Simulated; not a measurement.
SiO2 (Cristobalite):

```xyz
12
Lattice="4.9820 0.0000 0.0000 0.0000 4.9820 0.0000 0.0000 0.0000 6.9630" Properties=species:S:1:pos:R:3 pbc="T T T"
Si    3.9805    1.0015    5.2222
Si    3.4925    3.4925    3.4815
Si    1.0015    3.9805    1.7408
Si    1.4895    1.4895    0.0000
O     0.5155    1.1951    5.7227
O     1.2959    3.0065    0.5004
O     4.4665    3.7869    2.2412
O     3.6861    1.9755    3.9819
O     3.0065    1.2959    6.4626
O     3.7869    4.4665    4.7218
O     1.9755    3.6861    2.9811
O     1.1951    0.5155    1.2403
```

Base run:

- Program: an electronic-structure code
- Functional: LDA
- Potentials or basis: all-electron LAPW, scalar-relativistic
- Cutoff: 516 eV (chosen from the basis error)
- Basis error allowed: 0.002 eV/atom
- k mesh: 6 × 6 × 4
- Occupations: fermi-dirac, width 0.05 eV
- Spin: no spin polarisation

Its results: band gap on the k mesh 5.52 eV, direct; pressure 0.1 GPa; largest force 0.150 eV/Å.

**Question.** The run is repeated on the same cell with these changes: functional from LDA to PBEsol. What comes out?

**Answer.** Band gap on the k mesh 5.72 eV, direct; pressure 3.9 GPa; largest force 0.299 eV/Å.

PBEsol binds less tightly than LDA, so the same cell stands under more pressure.

Caveats: the cell was measured hot, at 340 K.

Wall times with 12 atoms in the input: PBEsol band structure, 69 s; LDA band structure, 75 s. They ran on 8 threads of Intel Xeon 6975P-C (Granite Rapids). Launch command: `dft run input.yaml --threads 8 --pin off --max-ram 24576MiB --backend cpu --events-out ev --progress --plain --runs-dir out`. Each time covers all that its run computed. The hosts were shared, and the program was a development build.
